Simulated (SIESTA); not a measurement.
## TaSe2 in SIESTA: the effect of Hubbard term

The system is TaSe2, a slab with vacuum.

```xyz
6
Lattice="3.4370 0.0000 0.0000 -1.7185 2.9765 0.0000 0.0000 0.0000 24.6050" Properties=species:S:1:pos:R:3 pbc="T T T"
Se    0.0000    0.0000    7.5000
Ta    1.7185    0.9922    9.1008
Se    0.0000    1.9844   10.7017
Se    1.7185    0.9922   13.9033
Ta    0.0000    1.9844   15.5042
Se    0.0000    0.0000   17.1050
```

Alike in all runs:

* Program: SIESTA 5.4.2
* Task: density of states
* Functional: PBE
* Potentials or basis: PseudoDojo 0.4 standard (PBE files)
* Basis: DZP (energy shift 0.003 Ry; two zetas on semicore shells)
* Grid cutoff: 800 Ry
* Energy shift: 0.003 Ry
* k mesh: 9 × 9 × 1
* Occupations: fermi-dirac, width 0.05 eV
* Spin: no spin polarisation
* dipole correction: yes
* Hubbard projector method: 1
* U from the first cycle: yes
* broadening (eV): 0.2 eV
* window from (eV): -25 eV
* window to (eV): 15 eV

| Hubbard term | largest force (eV/Å) |
| --- | --- |
| none | 1.74 |
| Ta d U = 2 eV | 1.72 |
| Ta d U = 4 eV | 1.70 |
| Ta d U = 6 eV | ? |
| Ta d U = 8 eV | 1.64 |

Problem. What does the run with Hubbard term Ta d U = 6 eV give?

Solution. Largest force 1.67 eV/Å.

Worked out: A straight line through the other rows of the largest force, of slope -0.0126 eV/Å per eV, gives 1.67 eV/Å, against the run's 1.67.

Caveats: the cell's inner coordinates are idealised or old, which leaves forces on the atoms; the basis of atomic orbitals isn't converged, which shifts pressures, moduli and gaps; U without spin polarisation on a metal has little footing (some runs).

Cost: 5 timed runs behind this (inputs of 6 atoms) took 1.8 to 16 min of wall time each (median 4.1 min), on one thread of Arm Neoverse V2. The hosts were shared, so the times are rough.
